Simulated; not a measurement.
## Notes on AlBiO₃

```
Bi O Al
1.0
     2.68493    4.65043    0.00000
    -2.68493    4.65043    0.00000
     0.00000   -3.10029    4.45979
Bi O Al
2 6 2
Direct
  0.00000 0.00000 0.00000
  0.50000 0.50000 0.50000
  0.49070 0.43540 0.87430
  0.94820 0.49070 0.87430
  0.43540 0.94820 0.87430
  0.44820 0.93540 0.37430
  0.93540 0.99070 0.37430
  0.99070 0.44820 0.37430
  0.22220 0.22220 0.66660
  0.72220 0.72220 0.16660
```

Level: PBE, no spin polarisation; 420 eV; 6×6×6 Γ-centred mesh; fermi-dirac occupations (width 0.1 eV); the program, fixed geometry.

Problem. Give the Bader charges.

Solution. Bader charges in e: Al +2.55, Bi +1.87, O -1.48. In the mean Al gives up most and O takes most.

Problem. Is it stable against the elements?

Solution. -2.03 eV an atom against the elements' usual phases (free molecules for gases, crystals otherwise, with no correction for O₂ or N₂), so it is bound against them; other compounds may still compete. Relaxing would lower it.

Problem. Is there a gap, and of what kind?

Solution. The gap is 2.98 eV, indirect (the least direct gap found is 3.11 eV). A semilocal functional usually gives too small a gap.

Problem. What does the stress say?

Solution. The pressure is 7.2 GPa (compression positive), so with the atoms held at these fractions the cell would first expand. The principal stresses 6.6, 6.6, 8.4 GPa differ, so its shape would change too.

Origin: a database entry at a rescaled volume. Caveats: no spin-orbit coupling, which can shift this gap by tenths of an eV.

Run time: the run behind this (10 atoms in its input) needed 80 s (wall time) on one thread (processor not recorded). The program was a development build.
